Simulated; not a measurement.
# LuSe (Fm-3m): convergence with k mesh

Aim: find how far k mesh must go before the results for LuSe settle, at PBEsol. This setting moves, with any that are tied to it; all else stays.

Program: an electronic-structure code. These are calculated values, not measurements. Logs are shortened: lines on timing, memory, paths and dates and some standing lists are left out, and cuts for length are marked.

## 1. Starting point

The structure is cubic, space group Fm-3m (No. 225). The conventional cell has a = 5.576 Å, b = 5.576 Å, c = 5.576 Å, α = 90.00°, β = 90.00°, γ = 90.00°. Lu (site symmetry m-3m) is surrounded by 6 Se at 2.79 Å. Se (site symmetry m-3m) is surrounded by 6 Lu at 2.79 Å.

## 2. With k mesh 2 × 2 × 2

input.yaml reads:

```yaml
crystal:
  lattice:
    - [0.0, 2.788, 2.788]
    - [2.788, 0.0, 2.788]
    - [2.788, 2.788, 0.0]
  atoms:
    - { symbol: Lu, position: [0.0, 0.0, 0.0] }
    - { symbol: Se, position: [0.5, 0.5, 0.5] }
kpoints:
  mp_grid: { grid: [2, 2, 2] }
scf:
  occupations: { method: fermi_dirac, width: 0.05 }
hamiltonian:
  xc: pbesol
  pseudopotentials: { kind: all_electron, lapw: { basis_error: 0.001 } }
output:
  forces: true
  stress: true
  eigenvalues: true
```

Potentials or basis: all-electron LAPW, scalar-relativistic.

On the command line:

```
> dft run input.yaml --threads 1 --pin off --max-ram 3072MiB --backend cpu --events-out ev --progress --plain --runs-dir out
```

Wall time 2.9 s (1 thread of Arm Neoverse V1, shared host); peak memory 0.25 GiB.

Results:

* Free energy: -462205.9875 eV
* Pressure: 1.1 GPa
* Band gap on the k mesh: none (metal or under the smearing width)

## 3. With k mesh 3 × 3 × 3

Changes to input.yaml since step 2:

```diff
@@ -9,3 +9,3 @@
 kpoints:
-  mp_grid: { grid: [2, 2, 2] }
+  mp_grid: { grid: [3, 3, 3] }
 scf:
```

Potentials or basis: all-electron LAPW, scalar-relativistic.

On the command line:

```
> dft run input.yaml --threads 1 --pin off --max-ram 3072MiB --backend cpu --events-out ev --progress --plain --runs-dir out
```

Wall time 3 s (1 thread of Arm Neoverse V1, shared host); peak memory 0.25 GiB.

What came out:

```yaml
Free_energy: -462206.0954 eV
Pressure: 0.1 GPa
Band_gap_on_the_k_mesh: none (metal or under the smearing width)
```

## 4. With k mesh 4 × 4 × 4

Changes to input.yaml since step 3:

```diff
@@ -9,3 +9,3 @@
 kpoints:
-  mp_grid: { grid: [3, 3, 3] }
+  mp_grid: { grid: [4, 4, 4] }
 scf:
```

On the command line:

```
> dft run input.yaml --threads 1 --pin off --max-ram 3072MiB --backend cpu --events-out ev --progress --plain --runs-dir out
```

Wall time 4.4 s (1 thread of Arm Neoverse V1, shared host); peak memory 0.26 GiB.

What came out:

- Free energy: -462206.2171 eV
- Pressure: -1.1 GPa
- Band gap on the k mesh: none (metal or under the smearing width)

## 5. With k mesh 5 × 5 × 5

Changes to input.yaml since step 4:

```diff
@@ -9,3 +9,3 @@
 kpoints:
-  mp_grid: { grid: [4, 4, 4] }
+  mp_grid: { grid: [5, 5, 5] }
 scf:
```

On the command line:

```
> dft run input.yaml --threads 1 --pin off --max-ram 3072MiB --backend cpu --events-out ev --progress --plain --runs-dir out
```

It took 5.2 s on 1 thread of Arm Neoverse V1, shared host; peak memory 0.27 GiB.

Results:

```
Free energy            : -462206.2185 eV
Pressure               : -1.0 GPa
Band gap on the k mesh : none (metal or under the smearing width)
```

## 6. With k mesh 6 × 6 × 6

Changes to input.yaml since step 5:

```diff
@@ -9,3 +9,3 @@
 kpoints:
-  mp_grid: { grid: [5, 5, 5] }
+  mp_grid: { grid: [6, 6, 6] }
 scf:
```

Potentials or basis: all-electron LAPW, scalar-relativistic.

On the command line:

```
> dft run input.yaml --threads 1 --pin off --max-ram 3072MiB --backend cpu --events-out ev --progress --plain --runs-dir out
```

It took 6.5 s on 1 thread of Arm Neoverse V1, shared host; peak memory 0.28 GiB.

Results:

| Item | Value |
| --- | --- |
| Free energy | -462206.2030 eV |
| Pressure | -1.1 GPa |
| Band gap on the k mesh | none (metal or under the smearing width) |

## 7. With k mesh 8 × 8 × 8

Changes to input.yaml since step 6:

```diff
@@ -9,3 +9,3 @@
 kpoints:
-  mp_grid: { grid: [6, 6, 6] }
+  mp_grid: { grid: [8, 8, 8] }
 scf:
```

On the command line:

```
> dft run input.yaml --threads 1 --pin off --max-ram 3072MiB --backend cpu --events-out ev --progress --plain --runs-dir out
```

It took 12 s on 1 thread of Arm Neoverse V1, shared host; peak memory 0.32 GiB.

Results:

```yaml
Free_energy: -462206.1845 eV
Pressure: -1.1 GPa
Band_gap_on_the_k_mesh: none (metal or under the smearing width)
```

## 8. With k mesh 10 × 10 × 10

Changes to input.yaml since step 7:

```diff
@@ -9,3 +9,3 @@
 kpoints:
-  mp_grid: { grid: [8, 8, 8] }
+  mp_grid: { grid: [10, 10, 10] }
 scf:
```

On the command line:

```
> dft run input.yaml --threads 1 --pin off --max-ram 3072MiB --backend cpu --events-out ev --progress --plain --runs-dir out
```

It took 19 s on 1 thread of Arm Neoverse V1, shared host; peak memory 0.37 GiB.

It converged, with:

- Free energy: -462206.1854 eV
- Pressure: -1.2 GPa
- Band gap on the k mesh: none (metal or under the smearing width)

## 9. With k mesh 12 × 12 × 12

Changes to input.yaml since step 8:

```diff
@@ -9,3 +9,3 @@
 kpoints:
-  mp_grid: { grid: [10, 10, 10] }
+  mp_grid: { grid: [12, 12, 12] }
 scf:
```

Potentials or basis: all-electron LAPW, scalar-relativistic.

On the command line:

```
> dft run input.yaml --threads 1 --pin off --max-ram 3072MiB --backend cpu --events-out ev --progress --plain --runs-dir out
```

What it wrote:

```text
Warning: RAYON_NUM_THREADS=1 ignored (pool sized by the plan → 1); use --threads N
LAPW: plane waves up to 8.120 Å⁻¹, error target 1.0e-3 eV per atom; small_component_spin mean_spin; Se in spheres of 1.303 Å, 24 of its electrons in bands, Dirac shells []; Lu in spheres of 1.485 Å, 41 of its electrons in bands, Dirac shells [] (how accurate: hamiltonian.pseudopotentials.lapw.basis_error, Limitations)
Engine: dft, aarch64-unknown-linux-gnu
Pseudopotentials: kind: all_electron
Pseudopotential: Lu, LAPW, valence charge 41, lapw/all_electron/scalar/gaussian/Lu, Koelling and Harmon's equation, gaussian nucleus
Pseudopotential: Se, LAPW, valence charge 24, lapw/all_electron/scalar/gaussian/Se, Koelling and Harmon's equation, gaussian nucleus
Functional definition: PBEsol
  exchange = pbesol_x
  correlation = pbesol_c
Crystal: 2 atoms, lattice volume = 43.342 Å³
Basis set: ecut = 251.22966536998206 eV, 387 PW (Γ), exchange–correlation at level 2
Bands: 39, of which v1, the nominal top of the filled ones, is band 33 counted from 1 (32 counted from 0)
Symmetry: 48 space group operations
Space group: Fm-3m (ITA 225), of the structure as read, at distance tolerance 3.5e-5 Å
k-points: 72 of 1728
Non-local potential: Lu, projectors of the file, none
Non-local potential: Se, projectors of the file, none
Initial density: superposition of atomic densities (chi_scale 0.1, normalization cell, long waves kept (reshape's long-wave potential 0.00 eV rms))
Initial wavefunctions: plane waves of lowest kinetic energy (no species holds an atomic orbital)
Functional: x = pbesol(κ = 0.804, μ = 0.12345679012345678), c = pbesol(β = 0.046)
iter 1 solved again at ethr=5.21e-4 eV; its pass at ethr=1.00e-1 eV (dr2=3.39e-1 eV) is discarded
SCF iter   1: F=—  HF=-462206.326495 eV  |F-HF|=—  |Δ(HF+E_count)|=         —  Δρ=1.99e-2  dr2=3.39e-1  ethr=5.21e-4  ⟨swp⟩=2.3  Hψ=17042  notcnv=0
preconditioner: auto → Kerker (q_TF=auto, 2.919 Å⁻¹)  [metal: Δε(μ)=0.047 eV  Ē_g=14.108 eV  σ=0.050 eV  W_gap=0.22  n_scr=14 (ndim 8)  ℏωp=30.4 eV  f_vac=0.017  D(μ)=0.64/eV (n_scr^D=0)]
SCF iter   2: F=—  HF=-462206.244832 eV  |F-HF|=—  |Δ(HF+E_count)|=   8.17e-2  Δρ=1.28e-2  dr2=1.45e-1  ethr=5.21e-4  ⟨swp⟩=2.0  Hψ=8850  notcnv=0
SCF iter   3: F=—  HF=-462206.227306 eV  |F-HF|=—  |Δ(HF+E_count)|=   1.75e-2  Δρ=1.07e-2  dr2=1.05e-1  ethr=2.24e-4  ⟨swp⟩=2.0  Hψ=8203  notcnv=0
SCF iter   4: F=—  HF=-462206.194511 eV  |F-HF|=—  |Δ(HF+E_count)|=   3.28e-2  Δρ=5.07e-3  dr2=2.45e-2  ethr=1.62e-4  ⟨swp⟩=2.0  Hψ=7909  notcnv=0
iter 5 solved again at ethr=1.30e-6 eV; its pass at ethr=3.77e-5 eV (dr2=8.45e-4 eV) is discarded
SCF iter   5: F=—  HF=-462206.193820 eV  |F-HF|=—  |Δ(HF+E_count)|=         —  Δρ=1.03e-3  dr2=8.45e-4  ethr=1.30e-6  ⟨swp⟩=2.0  Hψ=14095  notcnv=0
the basis was enlarged: its passes take 102.0 KiB over the memory plan, 1 of 1 planned eigensolver slots
SCF iter   6: F=—  HF=-462206.193112 eV  |F-HF|=—  |Δ(HF+E_count)|=   7.08e-4  Δρ=6.17e-4  dr2=1.39e-4  ethr=1.30e-6  ⟨swp⟩=2.0  Hψ=8417  notcnv=0
SCF iter   7: F=—  HF=-462206.193106 eV  |F-HF|=—  |Δ(HF+E_count)|=   6.21e-6  Δρ=3.02e-4  dr2=5.01e-5  ethr=2.14e-7  ⟨swp⟩=2.0  Hψ=8416  notcnv=0
SCF iter   8: F=—  HF=-462206.193106 eV  |F-HF|=—  |Δ(HF+E_count)|=   1.45e-7  Δρ=7.04e-5  dr2=3.52e-6  ethr=7.71e-8  ⟨swp⟩=2.0  Hψ=8416  notcnv=0
SCF iter   9: F=—  HF=-462206.193105 eV  |F-HF|=—  |Δ(HF+E_count)|=   3.87e-7  Δρ=2.78e-5  dr2=5.39e-7  ethr=5.41e-9  ⟨swp⟩=2.0  Hψ=8416  notcnv=0
SCF iter  10: F=-462206.193105 eV  HF=-462206.193105 eV  |F-HF|=3.28e-8  |Δ(HF+E_count)|=   1.34e-8  Δρ=7.40e-6  dr2=3.03e-8  ethr=8.29e-10  ⟨swp⟩=2.0  Hψ=8416  notcnv=0
SCF 1 converged in 10 iterations: F = -462206.193105 eV  dr2 = 3.03e-8
SCF converged after 10 iterations
Free energy (F): -462206.193105 eV
Harris-Foulkes:  -462206.193105 eV  (|F-HF|=3.28e-8)
Internal energy: -462206.187973 eV  (E = F + TS)
E sigma→0 (E₀):  -462206.190539 eV
Entropy (-TS):   -0.005132 eV (-2.566 meV/atom)
Fermi energy:    17.278408 eV
--- Per-component energies (eV) ---
  E_band       = -5115.402419
  E_kinetic    = 506978.141083
  E_xc         = -10440.298873
  E_electrostatic = -958744.030183  (all electrons and nuclei)
  E_smearing   = -0.005132  (= −TS)
  E_closure    = 0.000000  (closes the sum)
  E_atoms      = -462194.182295  (free atoms, spherical and without spin; not in F)
  Σ components = -462206.193105   (vs F -462206.193105, Δ=0.00e0)
  Basis errors (estimates in eV, not in F): energy 3.2e-4 per atom: plane waves 3.0e-4 (1.7e-4 summed), levels above the bands 1.1e-61, relativity 2.4e-8, radial functions 2.4e-5, core shells 1.7e-8; eigenvalues (radial functions only) 2.0e-6; not estimated: angular momenta, meshes, grids; target (lapw.basis_error) 1.0e-3; muffin-tin radii Se 1.303 Å, Lu 1.485 Å
--- Forces (eV/Å), atoms counted from 1 ---
  atom   1  Lu     0.00000000    -0.00000000    -0.00000000
  atom   2  Se     0.00000000    -0.00000000    -0.00000000
  max |Σ_I F_I| component: 2.96e-30 eV/Å
--- Stress (GPa, compression-positive) ---
       -1.228758       0.000000       0.000000
        0.000000      -1.228758      -0.000000
        0.000000      -0.000000      -1.228758
  P = ⅓ Tr σ = -1.2288 GPa (-12.288 kbar)
--- Band table (eV; the first three rows and the last of 72) ---
  k-point 0: bands = ["-336.4295", "-336.4295", "-336.4295", "-191.9791", "-170.6308", "-170.6308", "-170.6250", "-170.6250", "-170.6250", "-131.6446", "-131.6446", "-131.6446", "-40.0284", "-32.0941", "-32.0941", "-32.0806", "-32.0806", "-32.0806", "-10.7105", "-10.7105", "-10.7105", "1.3913", "11.0305", "11.0305", "11.0305", "11.1661", "11.2075", "11.2075", "11.2075", "14.3359", "14.3359", "14.3359", "17.0335", "17.0335", "17.0335", "17.5009", "17.9493", "17.9493", "23.7617"]
  k-point 1: bands = ["-336.4295", "-336.4295", "-336.4295", "-191.9791", "-170.6308", "-170.6308", "-170.6250", "-170.6250", "-170.6250", "-131.6446", "-131.6446", "-131.6446", "-40.0281", "-32.0941", "-32.0941", "-32.0805", "-32.0805", "-32.0805", "-10.7240", "-10.7115", "-10.7115", "1.4651", "11.0165", "11.0353", "11.0353", "11.1676", "11.2046", "11.2046", "11.2077", "13.7304", "14.0738", "14.0738", "17.1082", "17.1896", "17.1896", "18.1121", "18.3145", "18.3145", "24.0875"]
  k-point 2: bands = ["-336.4295", "-336.4295", "-336.4295", "-191.9791", "-170.6308", "-170.6308", "-170.6250", "-170.6250", "-170.6250", "-131.6446", "-131.6446", "-131.6446", "-40.0272", "-32.0942", "-32.0942", "-32.0805", "-32.0805", "-32.0805", "-10.7605", "-10.7140", "-10.7140", "1.6739", "10.9607", "11.0503", "11.0503", "11.1720", "11.1970", "11.1970", "11.2080", "12.6438", "13.5266", "13.5266", "17.1851", "17.5728", "17.5728", "19.2401", "19.2401", "19.4033", "24.8850"]
  k-point 71: bands = ["-336.4295", "-336.4295", "-336.4295", "-191.9791", "-170.6308", "-170.6308", "-170.6250", "-170.6250", "-170.6250", "-131.6446", "-131.6446", "-131.6446", "-40.0220", "-32.0941", "-32.0936", "-32.0804", "-32.0804", "-32.0800", "-10.8163", "-10.8163", "-10.7784", "2.5085", "10.9739", "11.0965", "11.0965", "11.1766", "11.1766", "11.1899", "11.2064", "11.7227", "11.7227", "11.7649", "18.2591", "18.2591", "18.9489", "20.7942", "21.0614", "24.4516", "24.7167"]
```

It took 30 s on 1 thread of Arm Neoverse V1, shared host; peak memory 0.44 GiB.

Results:

```yaml
Free_energy: -462206.1931 eV
Pressure: -1.2 GPa
Band_gap_on_the_k_mesh: none (metal or under the smearing width)
```

## 10. Summary

| k mesh | energy less the tightest run, at zero smearing (meV/atom) | pressure (GPa) | SCF cycles | CPU time (s) | peak memory (GiB) |
| --- | --- | --- | --- | --- | --- |
| 2 × 2 × 2 | 107.48 | 1.07 | 9 | 2.9 | 0.25 |
| 3 × 3 × 3 | 55.50 | 0.07 | 8 | 3 | 0.25 |
| 4 × 4 × 4 | -10.75 | -1.10 | 8 | 4.4 | 0.26 |
| 5 × 5 × 5 | -11.41 | -0.97 | 8 | 5.2 | 0.27 |
| 6 × 6 × 6 | -5.37 | -1.15 | 7 | 6.5 | 0.28 |
| 8 × 8 × 8 | 5.56 | -1.07 | 8 | 12 | 0.32 |
| 10 × 10 × 10 | 4.55 | -1.19 | 8 | 19 | 0.37 |
| 12 × 12 × 12 | 0.00 | -1.23 | 10 | 30 | 0.44 |

Against the tightest run, the pressure stays within 0.1 GPa from 10 × 10 × 10 on. Not settled before the last step: the energy (to 1 meV/atom). Meshes of other sizes hit other points, so gaps and Fermi surfaces needn't settle smoothly. The tightest run that finished is the yardstick and may itself not be fully converged.
